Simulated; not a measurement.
# GaP: energy less reference as mesh points along a varies

All results are calculated. One setting of a density functional single point varied, free energy counted from the run at the reference value, pressure positive in compression; periodic cell, basis, potentials, k mesh and filling as listed.

Structure of every row (space group R-3m, No. 166):
```
GaP
1.0
      1.9430     1.1218     6.4308
     -1.9430     1.1218     6.4308
      0.0000    -2.2436     6.4308
Ga P
2 2
Direct
  0.43537 0.43537 0.43537
  0.56463 0.56463 0.56463
  0.05739 0.05739 0.05739
  0.94261 0.94261 0.94261
```

Settings of every row: functional r2SCAN; dispersion none; potentials PAW; wave cutoff 530 eV; density cutoff 2120 eV; k shift 0x0x0; occupations fixed; smearing width 0 eV; spin none; SCF threshold exponent -8; varied setting k mesh; reference k mesh 8x8x8; meshes run 2x2x2, 3x3x3, 4x4x4, 5x5x5, 7x7x7, 8x8x8.

Limits: the cell comes from a prototype or a list of computed structures and needn't be the stable phase.

```csv
row,mesh points along a,energy less reference (meV/atom)
1,2,571.9
2,3,114.41
3,4,31.87
4,5,?
5,7,0.73
6,8,0
```

Question: what energy less reference should row 4 give?

Worked fit of energy less reference. Measure energy less reference from the row with the finest mesh, 0.00 meV/atom, and take the logarithm of what remains: 2 → 6.35, 3 → 4.74, 4 → 3.46, 7 → -0.31. In a crystal with a gap such sums converge about exponentially, and a straight line through these is ln|rest| = 8.811 − 1.313 × n. At n = 5 the line gives ln|rest| = 2.246, a rest of 9.45 meV/atom, and so 0.00 + 9.45 = 9.45 meV/atom.

The calculation gave 9.12 meV/atom. The fit lies 0.33 meV/atom (3.6 % of the value, 0.058 % of the column's range) above it; its largest miss of a shown row is 86.49 meV/atom.

Timing: 6 timed runs behind this (inputs of 4 atoms) took 3.3 to 18 s of wall time each (median 6.4 s), on one thread of Arm Neoverse V1. The hosts were shared with other jobs. The program was a development build.
